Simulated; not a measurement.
# TiTe2 (P-3m1): a series of runs, part 2 of 2

## Step 5: Relaxation of cell and atoms, revPBE+D4

File input.yaml:

```yaml
crystal:
  lattice:
    - [3.777, 0.0, 0.0]
    - [-1.8885, 3.2709779501, 0.0]
    - [0.0, 0.0, 6.498]
  atoms:
    - { symbol: Te, position: [0.3333333333, 0.6666666667, 0.7372] }
    - { symbol: Te, position: [0.6666666667, 0.3333333333, 0.2628] }
    - { symbol: Ti, position: [0.0, 0.0, 0.0] }
hamiltonian:
  xc: revpbe
  pseudopotentials: { kind: paw }
  dispersion: d4
kpoints:
  mp_grid: { grid: [8, 8, 4] }
scf:
  occupations: { method: fermi_dirac, width: 0.05 }
output:
  forces: true
  stress: true
relax:
  f_tol: 0.01
  max_steps: 40
  cell: { stress_tol: 0.05 }
```

Potentials or basis: built-in PAW.

Run with:

```sh
$ dft run input.yaml --threads 2 --pin off --max-ram 5632MiB --backend cpu --events-out ev --progress --plain --runs-dir out
```

What it wrote:

```text
Warning: RAYON_NUM_THREADS=2 ignored (pool sized by the plan → 2); use --threads N
Engine: dft, x86_64-unknown-linux-gnu
Pseudopotentials: kind: paw
Pseudopotential: Te, paw, valence charge 16, recommended cutoff 420 eV (normal), Te.paw
Pseudopotential: Ti, paw, valence charge 12, recommended cutoff 420 eV (normal), Ti.paw
Functional definition: revPBE
  parameter kappa = 1.245
  parameter beta = 0.06672455060314922
  exchange = pbe_x(kappa = kappa, mu = beta*pi^2/3)
  correlation = pbe_c(beta = beta)
Crystal: 3 atoms, lattice volume = 80.279 Å³
Basis set: ecut = 420 eV, 1581 PW (Γ), exchange–correlation on 54×54×90 points (8 copies of the dense FFT grid, shifted against one another)
Bands: 27, of which v1, the nominal top of the filled ones, is band 22 counted from 1 (21 counted from 0)
Symmetry: 12 space group operations
Space group: P-3m1 (ITA 164), of the structure as read, at distance tolerance 4.3e-5 Å
k-points: 35 of 256
Non-local potential: Te, projectors of the file, l = 0: 2, l = 1: 2, l = 2: 2, l = 3: 2
Non-local potential: Ti, projectors of the file, l = 0: 3, l = 1: 2, l = 2: 3, l = 3: 1
PAW form: soft (Blöchl's): semilocal exchange-correlation on the pseudo side does not see the compensation charge
PAW frozen core: Te, regenerated for the run's functional, and the local potential with it (the file was generated under x = pbe(κ = 0.804, μ = 0.2195149727645171), c = pbe(β = 0.06672455060314922))
PAW frozen core: Ti, regenerated for the run's functional, and the local potential with it (the file was generated under x = pbe(κ = 0.804, μ = 0.2195149727645171), c = pbe(β = 0.06672455060314922))
PAW one-centre angular grid: Te, 590 points (default); XC on 64 Gauss nodes
PAW one-centre angular grid: Ti, 590 points (default); XC on 64 Gauss nodes
Initial density: superposition of atomic densities (neutral atoms: chi_scale 0, normalization atom), corrected by the library's trained network
Initial wavefunctions: pseudopotential atomic-orbital guess
Functional: x = revpbe(κ = 1.245, μ = 0.2195149727645171), c = pbe(β = 0.06672455060314922)
SCF iter   1: F=—  HF=-16479.398143 eV  |F-HF|=—  |Δ(HF+E_count)|=         —  Δρ=3.79e-3  dr2=2.27e-2  ethr=1.77e-3  ⟨swp⟩=6.1  Hψ=4238  notcnv=0
preconditioner: auto → LDOS  [metal: Δε(μ)=0.064 eV  Ē_g=6.316 eV  σ=0.050 eV  W_gap=0.31  n_scr=22 (ndim 8)  ℏωp=16.6 eV  f_vac=0.014  D(μ)=1.33/eV (n_scr^D=2)  β→1.0]
SCF iter   2: F=—  HF=-16479.399520 eV  |F-HF|=—  |Δ(HF+E_count)|=   1.38e-3  Δρ=4.21e-3  dr2=3.02e-2  ethr=5.16e-5  ⟨swp⟩=2.1  Hψ=2100  notcnv=0
SCF iter   3: F=—  HF=-16479.396155 eV  |F-HF|=—  |Δ(HF+E_count)|=   3.36e-3  Δρ=6.68e-4  dr2=8.24e-4  ethr=5.16e-5  ⟨swp⟩=2.5  Hψ=1263  notcnv=0
SCF iter   4: F=—  HF=-16479.396110 eV  |F-HF|=—  |Δ(HF+E_count)|=   4.46e-5  Δρ=1.72e-4  dr2=3.75e-5  ethr=1.87e-6  ⟨swp⟩=2.2  Hψ=1140  notcnv=0
SCF iter   5: F=—  HF=-16479.396077 eV  |F-HF|=—  |Δ(HF+E_count)|=   3.34e-5  Δρ=5.09e-5  dr2=4.60e-6  ethr=8.52e-8  ⟨swp⟩=2.0  Hψ=1677  notcnv=0
SCF iter   6: F=—  HF=-16479.396076 eV  |F-HF|=—  |Δ(HF+E_count)|=   3.95e-7  Δρ=1.51e-5  dr2=1.06e-7  ethr=1.04e-8  ⟨swp⟩=2.1  Hψ=1588  notcnv=0
SCF iter   7: F=-16479.396077 eV  HF=-16479.396077 eV  |F-HF|=8.66e-10  |Δ(HF+E_count)|=   8.74e-8  Δρ=3.43e-6  dr2=9.49e-9  ethr=2.27e-10  ⟨swp⟩=5.0  Hψ=2990  notcnv=0
SCF 1 converged in 7 iterations: F = -16479.396077 eV  dr2 = 9.49e-9
relax step   1: F+E_penalty+E_count = -16479.39607650 eV  Δ(F+E_penalty+E_count) = +0.000e0 eV  max|allowed force component| = 4.579e-2 eV/Å  Δτ_max = 0.0000 Å  P = -1.512 GPa  Ω = 80.279 Å³  (7 SCF iters, dr2 threshold 1.00e-7 eV, accepted)
Crystal: 3 atoms, lattice volume = 71.997 Å³
Basis set: ecut = 420 eV, 1377 PW (Γ), exchange–correlation on 54×54×90 points (8 copies of the dense FFT grid, shifted against one another)
Initial density: handed on by an earlier stage of this run
Initial wavefunctions: those handed on with the density
iter 1 solved again at ethr=2.59e-3 eV; its pass at ethr=3.10e-3 eV (dr2=1.14e0 eV) is discarded
SCF iter   1: F=—  HF=-16479.457788 eV  |F-HF|=—  |Δ(HF+E_count)|=         —  Δρ=2.18e-2  dr2=1.14e0  ethr=2.59e-3  ⟨swp⟩=1.0  Hψ=4851  notcnv=0
[... 50 lines left out ...]
SCF iter   6: F=-16479.417694 eV  HF=-16479.417694 eV  |F-HF|=4.07e-10  |Δ(HF+E_count)|=   3.70e-9  Δρ=7.91e-7  dr2=1.72e-9  ethr=2.74e-11  ⟨swp⟩=2.6  Hψ=3058  notcnv=0
SCF 5 converged in 6 iterations: F = -16479.417694 eV  dr2 = 1.72e-9
relax step   5: F+E_penalty+E_count = -16479.41769446 eV  Δ(F+E_penalty+E_count) = -1.113e-4 eV  max|allowed force component| = 1.219e-3 eV/Å  Δτ_max = 0.0039 Å  P = +0.003 GPa  Ω = 76.484 Å³  energy of the carried Pulay correction = +5.690e-4 eV  (6 SCF iters, dr2 threshold 4.35e-8 eV, accepted)
Basis set: ecut = 420 eV, 1485 PW (Γ), exchange–correlation on 50×50×90 points (8 copies of the dense FFT grid, shifted against one another)
Initial wavefunctions: pseudopotential atomic-orbital guess (no wavefunctions were taken with the density)
iter 1 solved again at ethr=2.10e-7 eV; its pass at ethr=3.10e-3 eV (dr2=9.24e-5 eV) is discarded
SCF iter   1: F=—  HF=-16479.417111 eV  |F-HF|=—  |Δ(HF+E_count)|=         —  Δρ=4.86e-5  dr2=2.46e-7  ethr=2.10e-7  ⟨swp⟩=3.1  Hψ=6421  notcnv=0
preconditioner: auto → Kerker (q_TF=auto, 2.488 Å⁻¹)  [metal: Δε(μ)=0.009 eV  Ē_g=6.450 eV  σ=0.050 eV  W_gap=0.04  n_scr=22 (ndim 8)  ℏωp=17.0 eV  f_vac=0.008  D(μ)=1.40/eV (n_scr^D=2)]
SCF iter   2: F=—  HF=-16479.417073 eV  |F-HF|=—  |Δ(HF+E_count)|=   3.82e-5  Δρ=2.54e-5  dr2=7.28e-8  ethr=5.59e-10  ⟨swp⟩=2.2  Hψ=1686  notcnv=0
SCF iter   3: F=—  HF=-16479.417073 eV  |F-HF|=—  |Δ(HF+E_count)|=   1.99e-7  Δρ=5.34e-6  dr2=7.21e-9  ethr=1.65e-10  ⟨swp⟩=2.0  Hψ=1713  notcnv=0
SCF iter   4: F=—  HF=-16479.417073 eV  |F-HF|=—  |Δ(HF+E_count)|=   6.97e-9  Δρ=4.34e-7  dr2=1.72e-10  ethr=1.64e-11  ⟨swp⟩=2.0  Hψ=1229  notcnv=0
iter 5 did not close the SCF: its close was put off for the readings that it lacked (scf_convergence_deferred on its scf_iter line)
SCF iter   5: F=-16479.417073 eV  HF=-16479.417073 eV  |F-HF|=3.64e-12  |Δ(HF+E_count)|=  2.55e-11  Δρ=1.48e-7  dr2=2.85e-11  ethr=1.00e-12  ⟨swp⟩=1.5  Hψ=967  notcnv=0
SCF iter   6: F=-16479.417073 eV  HF=-16479.417073 eV  |F-HF|=1.09e-11  |Δ(HF+E_count)|=  1.09e-11  Δρ=4.64e-8  dr2=3.25e-12  ethr=1.00e-12  ⟨swp⟩=5.1  Hψ=4021  notcnv=0
SCF 6 converged in 6 iterations: F = -16479.417073 eV  dr2 = 3.25e-12
relax step   6: F+E_penalty+E_count = -16479.41707345 eV  Δ(F+E_penalty+E_count) = +6.210e-4 eV  max|allowed force component| = 1.120e-3 eV/Å  Δτ_max = 0.0000 Å  P = +0.007 GPa  Ω = 76.484 Å³  stress off target by 1.27e-2 GPa  SCF on the basis re-selected at this cell (its energy is not comparable with the rows above)  (6 SCF iters)
basis re-selected at this cell: Δ(F+E_penalty+E_count) = +6.210e-4 eV, ΔP = +0.004 GPa vs the last step (what re-selecting the basis moved, of the pressure what is left beyond the Pulay correction that the steps carried, after the strain that the cell walked since its last selection, with what the two solves' SCF thresholds leave and, on support functions, any second-order correction that the steps lacked; it is no measure of the basis error at this ecutwfc). The dense FFT grid was sized anew with the basis: this SCF ran on 25×25×45 points, the steps before it on 27×27×45, so part of this shift can come from that change (see relax.cell in the input reference). This SCF's stress stands 1.27e-2 GPa from its target on what of the cell is left free (relax.cell.stress_tol is 5.00e-2 GPa) and its largest allowed force component is 1.12e-3 eV/Å (relax.f_tol is 1.00e-2 eV/Å): within both
SCF converged after 6 iterations
Free energy (F): -16479.417073 eV
Harris-Foulkes:  -16479.417073 eV  (|F-HF|=1.09e-11)
Internal energy: -16479.405741 eV  (E = F + TS)
E sigma→0 (E₀):  -16479.411407 eV
Entropy (-TS):   -0.011333 eV (-3.778 meV/atom)
Fermi energy:    11.123550 eV
--- Per-component energies (eV) ---
  E_band       = -634.320327
  E_kinetic    = 634.349382
  E_local      = -3242.255527  (includes V_loc(G=0)·N_el)
  E_nonlocal   = -614.020154
  E_hartree    = 1924.601555
  E_xc         = -347.500629
  E_vxc        = -331.608702  (∫ρ·V_xc dr)
  E_paw        = -10388.214406  (= ΣΔE_a)
  E_vpaw       = -929.988188  (= ΣTr[D̂ρ^β])
  E_aug_tail   = -0.000215  (compensation charges beyond the density's cutoff)
  E_ewald      = -4444.165219
  E_disp       = -2.107091  (pairwise vdW)
  E_core_change = -0.093437  (= ΣΔE_core)
  E_smearing   = -0.011333  (= −TS)
  E_closure    = 0.000000  (closes the sum)
  Σ components = -16479.417073   (vs F -16479.417073, Δ=0.00e0)
--- Forces (eV/Å), atoms counted from 1 ---
  atom   1  Te    -0.00000000     0.00000000     0.00111966
  atom   2  Te     0.00000000    -0.00000000    -0.00111966
  atom   3  Ti    -0.00000000     0.00000000     0.00000000
  max |Σ_I F_I| component: 2.17e-19 eV/Å
--- Stress (GPa, compression-positive) ---
        0.012673      -0.000000       0.000000
       -0.000000       0.012673       0.000000
        0.000000       0.000000      -0.004550
  P = ⅓ Tr σ = 0.0069 GPa (0.069 kbar)
--- Relaxed structure (5 steps of the walk, 4 accepted, 1 SCFs on fresh bases) ---
  F+E_penalty+E_count = -16479.41707345 eV   max|allowed force component| = 1.120e-3 eV/Å   (the final SCF, on the basis selected at the relaxed cell)
  cell:  # Å, volume = 76.4837 Å³
    - [3.7216599982621834, -1.798655919270812e-33, -1.6167529309082768e-17]
    - [-1.8608299991310917, 3.223052102743401, 8.083764654541387e-18]
    - [-2.7814828024972365e-17, 2.320823304886955e-33, 6.376239112671469]
  atoms:
    - { symbol: Te, position: [0.3333333333333333, 0.6666666666666666, 0.729788866469265] }
    - { symbol: Te, position: [0.6666666666666666, 0.3333333333333333, 0.270211133530735] }
    - { symbol: Ti, position: [5.374208323905385e-36, 2.2079749242082639e-35, -4.636507688359277e-69] }
```

Wall time 4.8 s (2 threads of AMD EPYC 9R45 (Zen 5), shared host); peak memory 0.48 GiB.

What came out:

```yaml
Free_energy: -16479.4171 eV
Relaxed_volume: 25.49 Å³/atom
Relaxed_cell: a = 3.722 Å, b = 3.722 Å, c = 6.376 Å, α = 90.00°, β = 90.00°, γ = 120.00°
Space_group_after_relaxing_to_0.05_Å: P-3m1 (No. 164)
Energy_gained_by_relaxing: 7.0 meV/atom
Ionic_steps: 5
Pressure_after_relaxing: 0.0 GPa
```

The path:
```csv
step,energy change (eV),largest force (eV/Å),volume (Å³)
1,0.0000,0.0458,80.28
2,-0.0171,0.1962,76.67
3,-0.0215,0.0264,76.54
4,-0.0216,0.0012,76.48
5,-0.0210,0.0011,76.48
```

Final structure:
```
CELL_PARAMETERS angstrom
3.72166 0.00000 0.00000
-1.86083 3.22305 0.00000
0.00000 0.00000 6.37624
ATOMIC_POSITIONS crystal
Te 0.33333 0.66667 0.72979
Te 0.66667 0.33333 0.27021
Ti 0.00000 0.00000 0.00000
```

Caveat: the plane-wave basis is chosen anew once the cell has moved, so the energies of steps on either side of that aren't comparable; the PAW data sets come from PBE, with cores solved anew for the run's functional, which leaves a small shift of forces and pressure.

## Step 6: The runs side by side

| level | pressure (GPa) | relaxed volume (Å³/atom) |
| --- | --- | --- |
| RPBE+D3(BJ) | 0.0 | 18.17 |
| RPBE+D4 | 0.0 | 25.15 |
| revPBE+D3(BJ) | 0.0 | 24.22 |
| revPBE+D4 | 0.0 | 25.49 |

Alike in all rows: task relaxation of cell and atoms; potentials or basis built-in PAW; no spin polarisation; cell relaxed; k mesh 8 × 8 × 4; cutoff (eV) 420; smearing fermi-dirac 0.05 eV.

Caveats: the plane-wave basis is chosen anew once the cell has moved, so the energies of steps on either side of that aren't comparable; the PAW data sets come from PBE, with cores solved anew for the run's functional, which leaves a small shift of forces and pressure; the volume moved by over 15 % (some runs); the volume moved by -32 % from the deposited cell, more than functionals usually miss (some runs).

Total energies depend on the potentials used, so only differences within one code and one set of settings carry meaning.
